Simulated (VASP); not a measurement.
Write the native input for VASP 6.6.1 that does the following.

| Item | Value |
| --- | --- |
| Task | relaxation of cell and atoms |
| Functional | LDA |
| Potentials or basis | VASP PAW LDA potentials, release 64 (Ta_pv, O) |
| Cutoff | 600 eV |
| k mesh | 8 × 8 × 12 |
| Occupations | gaussian, width 0.1 eV |
| Spin | no spin polarisation |
| Further INCAR settings | ALGO = Fast; EDIFF = 1e-07; IBRION = 2; EDIFFG = -0.005; NSW = 90; ISIF = 3 |

The structure of TaO2 lies in POSCAR:

```
TaO2
1.0
    5.0071460000      0.0000000000      0.0000000000
    0.0000000000      5.0071460000      0.0000000000
    0.0000000000      0.0000000000      2.8761010000
Ta O
2 4
Direct
    0.0000000000      0.0000000000      0.5000000000
    0.5000000000      0.5000000000      0.0000000000
    0.7147240000      0.2852760000      0.5000000000
    0.2852760000      0.7147240000      0.5000000000
    0.2147240000      0.2147240000      0.0000000000
    0.7852760000      0.7852760000      0.0000000000
```

The cell comes from a database or a generator and needn't be the stable form of this composition.

These files were run (other wordings do the same):

INCAR

```
SYSTEM = TaO2
PREC = Accurate
ENCUT = 600
EDIFF = 1E-7
ISMEAR = 0
SIGMA = 0.1
LREAL = .False.
LASPH = .True.
NELM = 60
ALGO = Fast
ISIF = 3
LWAVE = .False.
LCHARG = .False.
IBRION = 2
NSW = 90
EDIFFG = -0.005
```

KPOINTS

```
regular mesh
0
Gamma
  8 8 12
  0 0 0
```

Potentials or basis: VASP PAW LDA potentials, release 64 (Ta_pv, O).

Launch:

```sh
$ cat potpaw_LDA.64/Ta_pv/POTCAR potpaw_LDA.64/O/POTCAR > POTCAR
$ mpirun -np 1 vasp_std > vasp.out
```

It gave:

- Relaxed volume: 11.45 Å³/atom
- Relaxed cell: a = 4.915 Å, b = 4.915 Å, c = 2.844 Å, α = 90.00°, β = 90.00°, γ = 90.00°
- Space group after relaxing (to 0.05 Å): P4_2/mnm (No. 136)
- Energy gained by relaxing: 25.3 meV/atom
- Ionic steps: 12
- Pressure after relaxing: 0.0 GPa
- Band gap on the k mesh: none (metal or under the smearing width)

Wall time 17 min on 1 thread of AMD EPYC 9R14 (Zen 4) (shared host), peak memory 0.3 GiB.
